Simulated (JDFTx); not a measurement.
# ZrPbO3 in JDFTx: convergence with energy threshold

The system is ZrPbO3.

```
Pb Zr O
1.0
     4.20893    0.00000    0.00000
     0.00000    4.20893    0.00000
     0.00000    0.00000    4.20893
Pb Zr O
1 1 3
Cartesian
  2.0994 2.1117 2.0973
  -0.0069 0.0004 0.0032
  0.0007 2.1094 0.0075
  -0.0033 0.0192 2.0999
  2.1051 -0.0046 0.0162
```

The cell is a database's computed one.

The cell isn't the ideal one: atoms moved at random, drawn with an rms of 0.02 Å.

```yaml
Program: JDFTx 1.7.0 (patched build)
Task: convergence study
Functional: PBEsol
Potentials_or_basis: PseudoDojo-SR-PBEsol-0.4-stringent with smoothed tails
Cutoff: 1252 eV
Density_cutoff: 10014 eV
k_mesh: 2 × 2 × 2
Occupations: fermi-dirac, width 0.05 eV
Spin: no spin polarisation
```

These are the settings of the first run; the series varies energy threshold, with any setting tied to it.

Hardware: 1 thread of Arm Neoverse V1 (shared host).

| energy threshold | energy less the tightest run, at zero smearing (meV/atom) | pressure (GPa) | gap on the mesh (eV) | SCF cycles | CPU time (s) | peak memory (GiB) |
| --- | --- | --- | --- | --- | --- | --- |
| 0.001 Ha | 0.12 | -6.41 | 2.132 | 5 | 72 | 0.17 |
| 0.0001 Ha | 0.01 | -5.73 | 2.111 | 6 | 77 | 0.18 |
| 1e-05 Ha | 0.00 | -5.68 | 2.110 | 8 | 86 | 0.17 |
| 1e-06 Ha | 0.00 | -5.66 | 2.109 | 9 | 91 | 0.18 |
| 1e-07 Ha | 0.00 | -5.68 | 2.110 | 10 | 97 | 0.18 |
| 1e-08 Ha | 0.00 | -5.69 | 2.110 | 12 | 110 | 0.19 |
| 1e-10 Ha | 0.00 | -5.69 | 2.110 | 16 | 120 | 0.19 |

Against the tightest run, the energy stays within 1 meV/atom from 0.001 Ha on; the pressure stays within 0.1 GPa from 0.0001 Ha on; the gap on the mesh stays within 0.01 eV from 0.0001 Ha on. The tightest run that finished is the yardstick and may itself not be fully converged.

Caveat, for the tightest run too: the k mesh is coarse (spacing up to 0.75 Å⁻¹), so the values aren't converged; spin-orbit coupling is left out, which as a rule narrows the gap of such compounds by several tenths of an eV.
